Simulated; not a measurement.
Cu3Pd under changes of volume

One of the cells (12.561 Å³/atom); the others are scaled copies at fixed shape and fractional positions:

```xyz
4
Lattice="3.6900 0.0000 0.0000 0.0000 3.6900 0.0000 0.0000 0.0000 3.6900" Properties=species:S:1:pos:R:3 pbc="T T T"
Pd    0.0000    0.0000    0.0000
Cu    1.8450    1.8450    0.0000
Cu    1.8450    0.0000    1.8450
Cu    0.0000    1.8450    1.8450
```

| Quantity | Value |
| --- | --- |
| Program | unnamed code |
| Functional | PBEsol |
| Potentials or basis | all-electron LAPW, scalar-relativistic |
| Cutoff | 269 eV (chosen from the basis error) |
| Basis error allowed | 0.002 eV/atom |
| k mesh | 7 × 7 × 7 |
| Occupations | fermi-dirac, width 0.05 eV |
| Spin | no spin polarisation |

| volume (Å³/atom) | energy over the lowest point (meV/atom) | pressure (GPa) |
| --- | --- | --- |
| 11.807 | 7.43 | 6.5 |
| 12.058 | ? | ? |
| 12.310 | 0.00 | -1.4 |
| 12.561 | 4.83 | -4.6 |
| 12.812 | 14.46 | -7.5 |
| 13.063 | 28.33 | -10.0 |
| 13.315 | 45.92 | -12.3 |

What does the run at 12.058 Å³/atom give?

Energy over the lowest point 0.63 meV/atom; pressure 2.3 GPa.

Worked out: A Birch-Murnaghan fit of order 3 (a polynomial in V^(-2/3)) to the other rows has its minimum at 12.21 Å³/atom with B0 = V·E''(V) = 178 GPa and B' = 5.3. It gives 0.61 meV/atom at 12.058 Å³/atom, against the run's 0.63, and -dE/dV = 2.3 GPa, against 2.3.

Energies are extrapolated to zero smearing.

Timing: 7 timed runs behind this (PBEsol single point; inputs of 4 atoms) took 10 to 12 s of wall time each (median 11 s), on 2 threads of Intel Xeon Platinum 8488C (Sapphire Rapids). Launch command: `dft run input.yaml --threads 2 --pin off --max-ram 6144MiB --backend cpu --events-out ev --progress --plain --runs-dir out`. The hosts were shared with other jobs. The program was a development build.
